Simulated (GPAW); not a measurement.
The system is NbB2.

```
Nb B
1.0
     3.08600    0.00000    0.00000
    -1.54300    2.67255    0.00000
     0.00000    0.00000    3.30600
Nb B
1 2
Direct
  0.00000 0.00000 0.00000
  0.66667 0.33333 0.50000
  0.33333 0.66667 0.50000
```

Base run:

```yaml
Program: GPAW 26.7.0
Functional: LDA
Potentials_or_basis: the program's PAW data sets (release 1.2.1) made for this functional
Cutoff: 650 eV
Basis: pw
k_mesh: 8 × 8 × 7
Occupations: fermi-dirac, width 0.05 eV
Spin: no spin polarisation
```

Its results: band gap on the k mesh none (metal or under the smearing width); pressure -6.6 GPa.

Task: The run is repeated on the same cell with these changes: hubbard terms from none to Nb d U = 7 eV. What comes out?

Result: Band gap on the k mesh none (metal or under the smearing width); pressure 2.5 GPa.

Caveats: the cutoff is short for stress and forces, so pressures can be off by a GPa or more; U without spin polarisation on a metal has little footing (some runs); the U is typed as a test and isn't derived for this compound (some runs).

Not every run made on this cell is shown here.

Wall time of the runs with 3 atoms in the input: LDA single point, 14 s; LDA+U single point, 22 s. They ran on one thread of Arm Neoverse V1. This isn't a like-for-like benchmark. The hosts were shared, so the times are rough.
